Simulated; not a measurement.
The cell is IrCl₃ (C2/m) from a database structure; cell and atoms were relaxed with r2SCAN+rVV10. Around Ir lie 6 Cl at 2.35 Å; around Cl lie 2 Ir at 2.35 Å.

Space group C2/m (No. 12). a = 6.029 Å, b = 10.449 Å, c = 5.939 Å, α = 90.00°, β = 108.73°, γ = 90.00°
```tsv
atom	site	symmetry	x	y	z
Ir	4g	2	0.5000	0.3334	0.0000
Cl	8j	1	0.2474	0.3251	0.2301
Cl	4i	m	0.7775	0.0000	0.7682
```

3 runs of the program on this cell differ in the functional (and in the settings that go with it). Levels are in eV from each run's valence top; v1 is the last filled band, c1 the first empty one.

Run A, mean stress +0.5 GPa (compression positive):
```
point     v2     v1    c1    c2
    Γ  -0.41  -0.33  4.29  4.54
    Y  -0.39   0.00  4.12  4.64
    M  -0.31  -0.10  4.12  4.37
```

Run B, mean stress +0.4 GPa (compression positive):
```
point     v2     v1    c1    c2
    Γ  -0.39  -0.32  3.51  3.77
    Y  -0.38   0.00  3.36  3.87
    M  -0.30  -0.10  3.36  3.60
```

Run C, mean stress +1.1 GPa (compression positive):
```
point     v2     v1    c1    c2
    Γ  -0.30  -0.24  2.32  2.56
    Y  -0.29   0.00  2.21  2.67
    M  -0.29  -0.05  2.19  2.43
```

Problem. Match the runs to r2SCAN, HSE06, PBE0.

Solution. A is PBE0, B is HSE06, C is r2SCAN. In order of the gap: r2SCAN 2.18, HSE06 3.34, PBE0 4.10 eV.

The values are computed, spin-unpolarised, and not measurements.

Spin-orbit coupling is left out, which matters wherever the heavy atoms make up the band edges.

The stress of a hybrid is loosely converged in these runs.

The meshes of the hybrids are coarse, so their gaps aren't converged to the digits shown.

Timing: 6 timed runs behind this (inputs of 8 atoms) took 9.2 s to 2.9 min of wall time each (median 42 s), on 4 threads of Arm Neoverse V1. Of these: PBE band structure, 9.2 s; r2SCAN single point, 16 s; r2SCAN+rVV10 relaxation, 68 s; HSE06 single point, 2.8 min; PBE0 single point, 2.9 min. Launch command: `dft run input.yaml --threads 4 --pin off --max-ram 5529MiB --backend cpu --events-out ev --progress --plain --runs-dir out`. This isn't a like-for-like benchmark. The hosts were shared, and the program was a development build.
